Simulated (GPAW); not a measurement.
# MnAu (P4/mmm) in GPAW: notebook, part 2 of 2

GPAW 26.7.0. Earlier steps stand in the parts before.

**3. Equation of state, r2SCAN, collinear spin, ferromagnetic start**

run.py reads:

```python
from ase import Atoms
from ase.eos import EquationOfState
from ase.io import Trajectory
from ase.units import GPa
from ase.parallel import parprint
from gpaw import GPAW, PW

atoms = Atoms(['Au', 'Mn'],
              cell=[[3.188725, 0.0, 0.0],
                    [0.0, 3.188725, 0.0],
                    [0.0, 0.0, 3.309863]],
              scaled_positions=[[0.0, 0.0, 0.0],
                                [0.5, 0.5, 0.5]],
              pbc=True)
atoms.set_initial_magnetic_moments([0.0, 4.0])

traj = Trajectory('eos.traj', 'w')
volumes, energies = [], []
for x in [0.94, 0.96, 0.98, 1.0, 1.02, 1.04, 1.06]:
    a = atoms.copy()
    a.set_cell(atoms.cell * x**(1 / 3), scale_atoms=True)
    calc = GPAW(mode=PW(600),
                xc='MGGA_X_R2SCAN+MGGA_C_R2SCAN',
                kpts={'size': (7, 7, 7), 'gamma': True},
                occupations={'name': 'fermi-dirac', 'width': 0.05},
                nbands=26,
                convergence={'density': 1e-05, 'energy': 1e-05},
                maxiter=150,
                txt=f'eos-{x:.2f}.txt')
    a.calc = calc
    energies.append(a.get_potential_energy(force_consistent=True))
    volumes.append(a.get_volume())
    p = -a.get_stress()[:3].mean() / GPa
    calc.write(f'eos-{x:.2f}.gpw')
    traj.write(a)
    parprint(f'{x:.2f} {volumes[-1]:10.4f} A^3 {energies[-1]:14.6f} eV {p:9.3f} GPa', flush=True)

v0, e0, B = EquationOfState(volumes, energies, eos='birchmurnaghan').fit()
parprint(f'V0 = {v0:.4f} A^3, E0 = {e0:.6f} eV, B0 = {B / GPa:.2f} GPa')
```

Potentials or basis: GPAW PAW data sets (gpaw-data 1.2.1), pw.

Run with:

```sh
$ OMP_NUM_THREADS=1 mpirun -n 4 gpaw python run.py
```

What it wrote:

```text
__  _  _
 | _ |_)|_||  |
 |__||  | ||/\| - 26.7.0

Input parameters:
  mode=PW(ecut=600.0),
  convergence={'density': 1e-05, 'energy': 1e-05},
  kpts=MonkhorstPack(size=(7, 7, 7), gamma=True),
  maxiter=150,
  nbands=26,
  occupations=Occupations(name='fermi-dirac', width=0.05),
  xc=XC(name='MGGA_X_R2SCAN+MGGA_C_R2SCAN')

Diagonalizing LCAO Hamiltonian
Converting LCAO to pw mode
   .-------.
  /|       |
 * |       |
 | |  Mn   |
 | .-------.
 |/       /
 Au------*

Atoms  # Å, Bohr magnetons
|   | symbol |        x |        y |        z |    initial magnetic moments |
|---|--------|----------|----------|----------|-----------------------------|
| 0 |     Au | 0.000000 | 0.000000 | 0.000000 | ( 0.0000,  0.0000,  0.0000) |
| 1 |     Mn | 1.561815 | 1.561815 | 1.621148 | ( 0.0000,  0.0000,  4.0000) |

Unit cell  # Å
| periodic |        x |        y |        z |  lengths |    angles |
|----------|----------|----------|----------|----------|-----------|
|      yes | 3.123631 | 0.000000 | 0.000000 | 3.123631 | 90.000000 |
|      yes | 0.000000 | 3.123631 | 0.000000 | 3.123631 | 90.000000 |
|      yes | 0.000000 | 0.000000 | 3.242296 | 3.242296 | 90.000000 |

Number of symmetries: 16
Symmetry operations  # r_c * U_cc + t_c -> r_c
|    | kind |            matrix            |
|----|------|------------------------------|
|  0 |  E   |  1, 0, 0,  0, 1, 0,  0, 0, 1 |
[... 163 lines left out ...]
|iter:  13| |  -34.578781c| -7.94c| -5.26c|  +4.3336|

Converged in 13 steps
Energy contributions relative to reference atoms: (reference = -548112.359182)

Energy contributions:
  Kinetic:          20.504266
  Coulomb:         -18.182826
  Zero:              0.331352
  External:          0.000000
  Xc:              -37.231057
  Entropy:          -0.001033
  Spinorbit:         0.000000
  ----------------------------
  Free energy:     -34.579297
  Extrapolated:    -34.578781

dipole moment: (-10.833302, -10.833302, -11.244853)  # |e|*Ang

Total magnetic moment: (0.000000, 0.000000, 4.333629)

Local magnetic moments
|        x |        y |        z |
|----------|----------|----------|
| 0.000000 | 0.000000 | 0.084971 |  # Au   0
| 0.000000 | 0.000000 | 4.058232 |  # Mn   1

Fermi level: 9.467
Eigenvalues  # (at kpt = [0.000, 0.000, 0.000])
| band index |      eig [eV] | occ [0-1] |      eig [eV] | occ [0-1] |
|------------|---------------|-----------|---------------|-----------|
|          0 |       -75.774 |     1.000 |       -69.933 |     1.000 |
|        ... |               |           |               |           |
|          5 |         2.374 |     1.000 |         2.820 |     1.000 |
|          6 |         2.397 |     1.000 |         2.840 |     1.000 |
|          7 |         4.459 |     1.000 |         5.052 |     1.000 |
|          8 |         4.459 |     1.000 |         5.052 |     1.000 |
|          9 |         4.679 |     1.000 |         5.233 |     1.000 |
|         10 |         6.292 |     1.000 |        10.943 |     0.000 |
|         11 |         6.485 |     1.000 |        11.127 |     0.000 |
|         12 |         7.353 |     1.000 |        12.164 |     0.000 |
|         13 |         7.411 |     1.000 |        12.164 |     0.000 |
|         14 |         7.411 |     1.000 |        12.173 |     0.000 |
|         15 |        15.263 |     0.000 |        15.705 |     0.000 |
|         16 |        16.465 |     0.000 |        16.943 |     0.000 |
|         17 |        16.465 |     0.000 |        16.943 |     0.000 |
|         18 |        21.829 |     0.000 |        23.848 |     0.000 |
|         19 |        23.448 |     0.000 |        25.112 |     0.000 |
|        ... |               |           |               |           |
|         25 |        35.466 |     0.000 |        36.125 |     0.000 |

No gap
No difference between direct/indirect transitions

Stress tensor  # eV/Ang^3
|         x |         y |         z |
|-----------|-----------|-----------|
| -0.064529 |  0.000000 |  0.000000 |
|  0.000000 | -0.064529 |  0.000000 |
|  0.000000 |  0.000000 | -0.035594 |

# Writing to eos-0.94.gpw (mode='')
```

eos-0.96.txt:

```text
SCF iterations
|iter     | |      energy | eigst |  dens |  magmom |
|---------|-|-------------|-------|-------|---------|
|iter:   1| |  -38.886068 | -0.05 |       |  +4.0039|
|iter:   2| |  -34.986317 | -1.53 | -1.02 |  +4.0156|
|iter:   3| |  -34.617699 | -2.21 | -1.10 |  +4.0512|
|iter:   4| |  -34.558058 | -3.11 | -1.32 |  +4.0925|
|iter:   5| |  -34.585599 | -2.18 | -1.43 |  +4.2336|
[... 56 lines left out ...]
|         25 |        34.899 |     0.000 |        35.522 |     0.000 |

No gap
No difference between direct/indirect transitions

Stress tensor  # eV/Ang^3
|         x |         y |         z |
|-----------|-----------|-----------|
| -0.041755 |  0.000000 |  0.000000 |
|  0.000000 | -0.041755 |  0.000000 |
|  0.000000 |  0.000000 | -0.014125 |

# Writing to eos-0.96.gpw (mode='')
```

Results:

```
Equilibrium volume                        : 16.74 Å³/atom (rough: see the caveat)
Bulk modulus at fixed shape and positions : 134 GPa (rough)
```

Energy against volume, from the lowest point:
| volume (Å³/atom) | energy (meV/atom) |
| --- | --- |
| 15.818 | 23.84 |
| 16.154 | 9.14 |
| 16.491 | 1.51 |
| 16.827 | 0.00 |
| 17.164 | 4.08 |
| 17.500 | 12.94 |
| 17.837 | 25.98 |

Caveat: with these Cu and Au data sets, volumes or pressures lay over 1.5 % or 2 GPa off other programs in two to four cells of ten; the cell was scaled at fixed shape and fractional positions, which overstates the stiffness of a crystal with free parameters, most of all of layers and chains; the PAW data sets were made with another functional, which shifts forces and pressure a little.

**4. The reference run**

An earlier run on the cell as given: functional PBE; potentials or basis GPAW PAW data sets (gpaw-data 1.2.1); cutoff 600 eV; basis pw; k mesh 8 × 8 × 8; occupations fermi-dirac, width 0.05 eV; collinear spin, ferromagnetic start; starting moments [0.0, 4.0] μB.

* Pressure: -1.0 GPa
* Band gap on the k mesh: none (metal or under the smearing width)
* Net moment: 4.08 μB per cell
* Site moments: Au +0.06; Mn +3.80 μB

**5. Overview**

| task | level | potentials or basis | cell | k mesh | cutoff (eV) | convergence | supercell | supercell k mesh | displacement | relaxed first | gap on the mesh (eV) | pressure (GPa) | moment (μB) |
| --- | --- | --- | --- | --- | --- | --- | --- | --- | --- | --- | --- | --- | --- |
| phonons | PBE+D4 | GPAW PAW data sets (gpaw-data 1.2.1), newer versions, pw | atoms relaxed | 8 × 8 × 8 | 510 | density=1e-06 eigenstates=1e-09 | 1 × 1 × 1 | 8 × 8 × 8 | 0.01 | ions | none | 55.6 | 4.11 |
| equation of state | r2SCAN | GPAW PAW data sets (gpaw-data 1.2.1), pw | as given | 7 × 7 × 7 | 600 | - | - | - | - | - | - | - | - |
| single point | PBE | GPAW PAW data sets (gpaw-data 1.2.1), pw | as given | 8 × 8 × 8 | 600 | - | - | - | - | - | none | -1.0 | 4.08 |

Alike in all rows: spin collinear, ferromagnetic start; smearing fermi-dirac 0.05 eV.

Caveats: with these Cu and Au data sets, volumes or pressures lay over 1.5 % or 2 GPa off other programs in two to four cells of ten; the cell is more than 3 GPa from zero pressure, which shifts response properties (some runs); the cutoff is short for stress and forces, so pressures can be off by a GPa or more (some runs); some modes are imaginary (some runs); the pressure on the cell as given is tens of GPa (some runs); pairwise dispersion overbinds metals, which lowers pressure and volume (some runs).

Total energies depend on the potentials used, so only differences within one code and one set of settings carry meaning.
